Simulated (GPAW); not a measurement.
# TiAu (P-6m2) in GPAW: a series of runs

One crystal, TiAu, is run at these levels: LDA, PBE; tasks: band structure, equation of state, phonons.

Everything below comes from runs of GPAW 26.7.0. Logs are shortened: lines on timing, memory, paths and dates and some standing lists are left out, and cuts for length are marked. The log counts tension as positive stress, the text compression.

### 1 Starting point

It takes space group P-6m2 (No. 187, hexagonal). Conventional cell: a = 2.986 Å, b = 2.986 Å, c = 4.554 Å, α = 90.00°, β = 90.00°, γ = 120.00°. Au (site symmetry -6m2) is surrounded by 6 Ti at 2.86 Å and 6 Au at 2.99 Å. Ti (site symmetry -6m2) has 6 Au at 2.86 Å and 6 Ti at 2.99 Å as nearest neighbours.

Measurements of this composition are mostly on another form, of space group No. 51.

### 2 Band structure, LDA

Input file run.py:

```python
from ase import Atoms
from ase.dft.bandgap import bandgap
from ase.io import write
from ase.units import GPa
from gpaw import GPAW, PW

atoms = Atoms(['Au', 'Ti'],
              cell=[[2.9864759274, 0.0, 0.0],
                    [-1.4932379637, 2.5863640209, 0.0],
                    [0.0, 0.0, 4.554018]],
              scaled_positions=[[0.3333333333, 0.6666666667, 0.5],
                                [0.0, 0.0, 0.0]],
              pbc=True)

calc = GPAW(mode=PW(600),
            xc='LDA',
            kpts={'size': (8, 8, 5), 'gamma': True},
            occupations={'name': 'fermi-dirac', 'width': 0.05},
            nbands=24,
            convergence={'density': 1e-05, 'energy': 1e-05},
            maxiter=150,
            txt='gpaw.txt')
atoms.calc = calc
energy = atoms.get_potential_energy()
forces = atoms.get_forces()
stress = atoms.get_stress()
calc.write('gs.gpw')
write('result.traj', atoms)
print(f'Energy: {energy:.6f} eV')
print('Forces (eV/A):')
print(forces.round(4))
print('Stress (GPa):', (stress / GPa).round(3))
print('Fermi level:', round(calc.get_fermi_level(), 4), 'eV')
print(f'Gap: {bandgap(calc)[0]:.4f} eV, direct: {bandgap(calc, direct=True)[0]:.4f} eV')

path = atoms.cell.bandpath('GMKGALHA,LM,KH', npoints=80, eps=1e-4)
bs_calc = calc.fixed_density(kpts=path, symmetry='off', nbands=35,
                             convergence={'bands': 'CBM+6.0', 'eigenstates': 1e-6}, txt='bands.txt')
bs = bs_calc.band_structure()
bs.write('bs.json')
print(f'Gap on the path: {bandgap(bs_calc)[0]:.4f} eV')
```

Potentials or basis: the program's PAW data sets (release 1.2.1) made for this functional, pw.

Command:

```
> OMP_NUM_THREADS=1 python run.py
```

gpaw.txt:

```text
__  _  _
 | _ |_)|_||  |
 |__||  | ||/\| - 26.7.0

Input parameters:
  mode=PW(ecut=600.0),
  convergence={'density': 1e-05, 'energy': 1e-05},
  kpts=MonkhorstPack(size=(8, 8, 5), gamma=True),
  maxiter=150,
  nbands=24,
  occupations=Occupations(name='fermi-dirac', width=0.05),
  xc=XC(name='LDA')

Diagonalizing LCAO Hamiltonian
Converting LCAO to pw mode

         Au

       Ti

Atoms  # Å, Bohr magnetons
|   | symbol |         x |        y |        z |    initial magnetic moments |
|---|--------|-----------|----------|----------|-----------------------------|
| 0 |     Au | -0.000000 | 1.724243 | 2.277009 | ( 0.0000,  0.0000,  0.0000) |
| 1 |     Ti |  0.000000 | 0.000000 | 0.000000 | ( 0.0000,  0.0000,  0.0000) |

Unit cell  # Å
| periodic |         x |        y |        z |  lengths |     angles |
|----------|-----------|----------|----------|----------|------------|
|      yes |  2.986476 | 0.000000 | 0.000000 | 2.986476 |  90.000000 |
|      yes | -1.493238 | 2.586364 | 0.000000 | 2.986476 |  90.000000 |
|      yes |  0.000000 | 0.000000 | 4.554018 | 4.554018 | 120.000000 |

Number of symmetries: 12
Symmetry operations  # r_c * U_cc + t_c -> r_c
|    | kind |            matrix            |
|----|------|------------------------------|
|  0 |  σ   |  1, 1, 0,  0,-1, 0,  0, 0, 1 |
|  1 |  C2  |  1, 1, 0,  0,-1, 0,  0, 0,-1 |
|  2 |  E   |  1, 0, 0,  0, 1, 0,  0, 0, 1 |
|  3 |  σ   |  1, 0, 0,  0, 1, 0,  0, 0,-1 |
|  4 |  C3  |  0, 1, 0, -1,-1, 0,  0, 0, 1 |
|  5 |  S3  |  0, 1, 0, -1,-1, 0,  0, 0,-1 |
|  6 |  σ   |  0,-1, 0, -1, 0, 0,  0, 0, 1 |
|  7 |  C2  |  0,-1, 0, -1, 0, 0,  0, 0,-1 |
|  8 |  σ   | -1, 0, 0,  1, 1, 0,  0, 0, 1 |
|  9 |  C2  | -1, 0, 0,  1, 1, 0,  0, 0,-1 |
| 10 |  C3  | -1,-1, 0,  1, 0, 0,  0, 0, 1 |
| 11 |  S3  | -1,-1, 0,  1, 0, 0,  0, 0,-1 |

BZ-sampling:
  Number of BZ points: 320
  Number of IBZ points: 30

  Monkhorst-Pack size: [8, 8, 5]
  Monkhorst-Pack shift: [0.0625, 0.0625, 0.0]

K-points  # in reciprocal-cell coordinates
|     |                                coordinates |     weight |
|-----|--------------------------------------------|------------|
|   0 | (  0.00000000,   0.00000000,   0.00000000) | 0.00312500 |
|   1 | (  0.00000000,   0.00000000,   0.20000000) | 0.00625000 |
|   2 | (  0.00000000,   0.00000000,   0.40000000) | 0.00625000 |
|   3 | (  0.12500000,   0.00000000,   0.00000000) | 0.01875000 |
|   4 | (  0.12500000,   0.00000000,   0.20000000) | 0.03750000 |
|   5 | (  0.12500000,   0.00000000,   0.40000000) | 0.03750000 |
|   6 | (  0.25000000,  -0.12500000,   0.00000000) | 0.01875000 |
|   7 | (  0.25000000,  -0.12500000,   0.20000000) | 0.03750000 |
|   8 | (  0.25000000,  -0.12500000,   0.40000000) | 0.03750000 |
|   9 | (  0.25000000,   0.00000000,   0.00000000) | 0.01875000 |
| ... |                                            |            |
|  29 | (  0.50000000,   0.50000000,   0.40000000) | 0.01875000 |

Plane wave coefficients: 1187
Cutoff: 600.0 eV

Spin-components: 1 (collinear spins)
Bands:           24
Projectors:      12
Spin-degeneracy: 2
Datatype:        complex128

Parallelization:
  kpt:    1
  domain: 1
  band:   1

Density:
  Valence electrons: 23.0
  Components: 1
  Grid points: [18 18 27]
  Charge: 0.0  # |e|

Potential:
  Grid points: [18 18 27]

species:
  Au:
    name:    Gold
    Z:       79.0
    valence: 11
    core:    68
    charge:  0.0  # [|e|]
    compensation charges:
      type: gauss
      rc: 0.42  # [Å]
      lmax: 2
    cutoffs:
      filter: 2.33  # [Å]
      core: 2.81  # [Å]
    projectors
    | kind |    occ | energy [eV] | rcut [Å] |
    |------|--------|-------------|----------|
    |   6s |  1.000 |      -6.048 |    1.323 |
    |   6p |  0.000 |      -0.888 |    1.323 |
    |   5d | 10.000 |      -7.129 |    1.323 |
    |    s |        |      21.163 |    1.323 |
    |    p |        |      26.323 |    1.323 |
    |    d |        |      20.082 |    1.323 |

    Using partial waves for Au as LCAO basis

  Ti:
    name:    Titanium
    Z:       22.0
    valence: 12
    core:    10
    charge:  0.0  # [|e|]
    compensation charges:
      type: gauss
      rc: 0.38  # [Å]
      lmax: 2
    cutoffs:
      filter: 2.23  # [Å]
      core: 1.02  # [Å]
    projectors
    | kind |    occ | energy [eV] | rcut [Å] |
    |------|--------|-------------|----------|
    |   3s |  2.000 |     -62.257 |    1.270 |
    |   4s |  2.000 |      -4.593 |    1.270 |
    |   3p |  6.000 |     -38.791 |    1.058 |
    |   4p |  0.000 |      -1.536 |    1.058 |
    |   3d |  2.000 |      -4.463 |    1.058 |
    |    d |        |      22.748 |    1.058 |

    Using partial waves for Ti as LCAO basis

Reference energy: -539487.521995  # eV

eigensolver:
  PPCG
  Converge bands: occupied
  niter=2

density mixing:
  MSR1-Mixer
  Pratt-step length: 0.05
  Maximum mixing coefficient: 0.75
  Old densities: 10
  SVD Regularization: 0.005
  Good broyden scale: 1.0
  Trust region scale: 1.0
  Backstep threshold: 4.0
  History deletion threshold: 6.0
  Fourier metric: weight=20.0, sigma=0.015

occupation numbers:
  Fermi-Dirac:
    width: 0.0500  # eV

poisson solver:
  ecut: 4800.0  # eV

xc functional:
  name: None

convergence criteria:
- Maximum integral of absolute [dens]ity change: 1e-05 electrons / valence electron
- Maximum [total energy] change in last 3 cyles: 1e-05 eV / valence electron
- Maximum integral of absolute [eigenst]ate change: 4e-08 eV^2 / valence electron
maximum number of iterations: 150

SCF iterations
|iter     | |      energy | eigst |  dens |
|---------|-|-------------|-------|-------|
|iter:   1| |  -14.548629 | -0.04 |       |
|iter:   2| |  -13.130130 | -2.12 | -0.84 |
|iter:   3| |  -12.468668 | -2.14 | -1.08 |
|iter:   4| |  -12.163006 | -1.96 | -1.31 |
|iter:   5| |  -12.150311 | -3.60 | -1.95 |
|iter:   6| |  -12.144132 | -3.35 | -2.18 |
|iter:   7| |  -12.142924 | -4.84 | -2.51 |
|iter:   8| |  -12.142710 | -5.39 | -2.91 |
|iter:   9| |  -12.142704c| -6.35 | -3.57 |
|iter:  10| |  -12.142703c| -7.95c| -4.43 |
|iter:  11| |  -12.142703c| -7.83c| -4.93 |
|iter:  12| |  -12.142703c| -8.58c| -5.32c|

Converged in 12 steps
Energy contributions relative to reference atoms: (reference = -539487.521995)

Energy contributions:
  Kinetic:         -14.472950
  Coulomb:          11.390488
  Zero:              0.173087
  External:          0.000000
  Xc:               -9.217398
  Entropy:          -0.031861
  Spinorbit:         0.000000
  ----------------------------
  Free energy:     -12.158633
  Extrapolated:    -12.142703

dipole moment: (-7.804811, -6.508182, -14.545307)  # |e|*Ang

Fermi level: 8.837
Eigenvalues  # (at kpt = [0.000, 0.000, 0.000])
| band index |      eig [eV] | occ [0-2] |
|------------|---------------|-----------|
|          0 |       -47.602 |     2.000 |
|        ... |               |           |
|          3 |       -23.900 |     2.000 |
|          4 |         0.244 |     2.000 |
|          5 |         2.780 |     2.000 |
|          6 |         4.155 |     2.000 |
|          7 |         4.155 |     2.000 |
|          8 |         5.105 |     2.000 |
[... 8 lines left out ...]
|         17 |        23.374 |     0.000 |
|         18 |        26.028 |     0.000 |
|        ... |               |           |
|         23 |        29.059 |     0.000 |

No gap
No difference between direct/indirect transitions

Forces  # eV/Ang
|        x |       y |       z |
|----------|---------|---------|
|  0.00000 | 0.00000 | 0.00000 |  # Au   0
| -0.00000 | 0.00000 | 0.00000 |  # Ti   1

Stress tensor  # eV/Ang^3
|        x |        y |        z |
|----------|----------|----------|
| 0.063095 | 0.000000 | 0.000000 |
| 0.000000 | 0.063095 | 0.000000 |
| 0.000000 | 0.000000 | 0.073134 |

# Writing to gs.gpw (mode='')
```

Run time: 45 s. Hardware: 1 thread of Arm Neoverse V2, shared host; peak memory 0.25 GiB.

Results:

- Free energy: -12.1586 eV
- Pressure: -10.6 GPa
- Band gap along the path: none (metal or under the smearing width)

Stress tensor (GPa, compression positive):
```
-10.11   0.00   0.00
  0.00 -10.11   0.00
  0.00   0.00 -11.72
```

Levels at the corners of the path, in eV from the Fermi level:
| point | band 9 | band 10 | band 11 | band 12 | band 13 | band 14 | band 15 | band 16 |
| --- | --- | --- | --- | --- | --- | --- | --- | --- |
| Γ | -3.73 | -3.73 | -0.94 | 0.14 | 0.80 | 0.80 | 2.19 | 2.19 |
| M | -2.55 | -2.20 | -0.66 | -0.43 | 0.64 | 2.20 | 3.09 | 4.13 |
| K | -4.78 | -0.23 | -0.15 | -0.05 | 1.10 | 1.58 | 3.02 | 4.21 |
| Γ | -3.73 | -3.73 | -0.94 | 0.14 | 0.80 | 0.80 | 2.19 | 2.19 |
| A | -4.66 | -3.77 | -3.77 | -0.14 | 1.06 | 1.06 | 2.16 | 2.16 |
| L | -2.56 | -1.48 | -1.20 | 0.51 | 0.86 | 1.36 | 2.61 | 3.10 |
| H | -4.73 | -0.58 | -0.57 | -0.25 | 0.35 | 2.08 | 4.13 | 5.11 |
| A | -4.66 | -3.77 | -3.77 | -0.14 | 1.06 | 1.06 | 2.16 | 2.16 |
| L | -2.56 | -1.48 | -1.20 | 0.51 | 0.86 | 1.36 | 2.61 | 3.10 |
| M | -2.55 | -2.20 | -0.66 | -0.43 | 0.64 | 2.20 | 3.09 | 4.13 |
| K | -4.78 | -0.23 | -0.15 | -0.05 | 1.10 | 1.58 | 3.02 | 4.21 |
| H | -4.73 | -0.58 | -0.57 | -0.25 | 0.35 | 2.08 | 4.13 | 5.11 |

Caveat: with these Cu and Au data sets, volumes or pressures lay over 1.5 % or 2 GPa off other programs in two to four cells of ten; spin-orbit coupling is left out, which moves the levels of the heavy elements.

### 3 Equation of state, LDA

Input file run.py:

```python
from ase import Atoms
from ase.eos import EquationOfState
from ase.io import Trajectory
from ase.units import GPa
from gpaw import GPAW, PW

atoms = Atoms(['Au', 'Ti'],
              cell=[[2.9864759274, 0.0, 0.0],
                    [-1.4932379637, 2.5863640209, 0.0],
                    [0.0, 0.0, 4.554018]],
              scaled_positions=[[0.3333333333, 0.6666666667, 0.5],
                                [0.0, 0.0, 0.0]],
              pbc=True)

traj = Trajectory('eos.traj', 'w')
volumes, energies = [], []
for x in [0.94, 0.96, 0.98, 1.0, 1.02, 1.04, 1.06]:
    a = atoms.copy()
    a.set_cell(atoms.cell * x**(1 / 3), scale_atoms=True)
    calc = GPAW(mode=PW(600),
                xc='LDA',
                kpts={'size': (8, 8, 5), 'gamma': True},
                occupations={'name': 'fermi-dirac', 'width': 0.05},
                nbands=24,
                convergence={'density': 1e-05, 'energy': 1e-05},
                maxiter=150,
                txt=f'eos-{x:.2f}.txt')
    a.calc = calc
    energies.append(a.get_potential_energy(force_consistent=True))
    volumes.append(a.get_volume())
    p = -a.get_stress()[:3].mean() / GPa
    calc.write(f'eos-{x:.2f}.gpw')
    traj.write(a)
    print(f'{x:.2f} {volumes[-1]:10.4f} A^3 {energies[-1]:14.6f} eV {p:9.3f} GPa', flush=True)

v0, e0, B = EquationOfState(volumes, energies, eos='birchmurnaghan').fit()
print(f'V0 = {v0:.4f} A^3, E0 = {e0:.6f} eV, B0 = {B / GPa:.2f} GPa')
```

Potentials or basis: the program's PAW data sets (release 1.2.1) made for this functional, pw.

Command:

```
> OMP_NUM_THREADS=1 python run.py
```

Run time: 2 min. Hardware: 1 thread of Arm Neoverse V2, shared host; peak memory 0.24 GiB.

Results (log left out):

* Equilibrium volume: 16.31 Å³/atom (rough: see the caveat)
* Bulk modulus at fixed shape and positions: 162 GPa (rough)

Energy against volume, from the lowest point:
```csv
volume (Å³/atom),energy (meV/atom)
16.533,0.00
16.884,8.12
17.236,22.43
17.588,42.26
17.940,66.94
18.291,95.82
18.643,128.43
```

Caveat: with these Cu and Au data sets, volumes or pressures lay over 1.5 % or 2 GPa off other programs in two to four cells of ten; the minimum lies near or beyond the end of the volumes run; the cell was scaled at fixed shape and fractional positions, which overstates the stiffness of a crystal with free parameters, most of all of layers and chains.

(Continued in part 2 of 2.)
